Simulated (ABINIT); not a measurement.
TiRh:

```
Rh Ti
1.0
     2.98800    0.00000    0.00000
     0.00000    2.98800    0.00000
     0.00000    0.00000    3.35000
Rh Ti
1 1
Direct
  0.00000 0.00000 0.00000
  0.50000 0.50000 0.50000
```

- Program: ABINIT 10.8.3 (patched build)
- Task: relaxation of cell and atoms
- Functional: LDA
- Potentials or basis: JTH PAW LDA v2.0
- Cutoff: 435 eV
- k mesh: 9 × 9 × 8
- Occupations: fermi-dirac, width 0.05 eV
- Spin: no spin polarisation

At the start: pressure -11.6 GPa; volume 14.95 Å³/atom.

Where does the relaxation end?

Over 7 steps the energy falls by 36.0 meV/atom and the volume is 14.10 Å³/atom (-5.7 %); space group P4/mmm (No. 123, to 0.05 Å).

The path:
```csv
step,energy change (eV),largest force (eV/Å),pressure (GPa),volume (Å³)
1,0.0000,0.0000,-11.63,29.91
2,-0.0564,0.0000,-4.94,28.86
3,-0.0683,0.0000,0.65,28.12
4,-0.0691,0.0000,0.28,28.16
5,-0.0717,0.0000,-0.49,28.26
6,-0.0720,0.0000,-0.24,28.23
7,-0.0721,0.0000,-0.03,28.20
```

Final structure:
```
CELL_PARAMETERS angstrom
2.89805 0.00000 0.00000
0.00000 2.89805 0.00000
0.00000 0.00000 3.35761
ATOMIC_POSITIONS crystal
Rh 0.00000 0.00000 0.00000
Ti 0.50000 0.50000 0.50000
```

A run of the LDA cell relaxation behind this (2 atoms in its input) needed 2 min (wall time) on one thread of AMD EPYC 9R45 (Zen 5). The command was `abinit run.abi > log 2>&1`. The host was shared with other jobs.
